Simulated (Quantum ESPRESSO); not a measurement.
# ScF3: equation of state with LDA

Crystal: ScF3.

```xyz
4
Lattice="4.0125 0.0000 0.0000 0.0000 4.0125 0.0000 0.0000 0.0000 4.0125" Properties=species:S:1:pos:R:3 pbc="T T T"
Sc    0.0000    0.0000    0.0000
F     0.0000    0.0000    2.0062
F     0.0000    2.0062    0.0000
F     2.0062    0.0000    0.0000
```

| Quantity | Value |
| --- | --- |
| Program | Quantum ESPRESSO 7.5 |
| Task | equation of state |
| Functional | LDA |
| Potentials or basis | GBRV 1.5 LDA |
| Cutoff | 612 eV |
| Density cutoff | 4898 eV |
| k mesh | 7 × 7 × 7 |
| Occupations | fermi-dirac, width 0.05 eV |
| Spin | no spin polarisation |
| Form of the LDA correlation | PZ81 |
| Mixing beta | 0.5 |
| Most SCF iterations | 120 |
| SCF threshold | 8e-10 Ry |

- Equilibrium volume: 15.68 Å³/atom
- Bulk modulus: 107 GPa
- Pressure derivative of the bulk modulus: 4.5

Energy against volume, from the lowest point:
| volume (Å³/atom) | energy (meV/atom) |
| --- | --- |
| 15.181 | 5.18 |
| 15.504 | 0.23 |
| 15.827 | 0.00 |
| 16.150 | 3.96 |
| 16.473 | 11.73 |
| 16.796 | 22.82 |
| 17.119 | 36.93 |

All runs of the series together: 62 s on 2 threads of Intel(R) Xeon(R) 6975P-C (Granite Rapids), on a shared host.

LDA usually gives volumes a few per cent too small. Zero-point motion and thermal expansion aren't in these numbers.
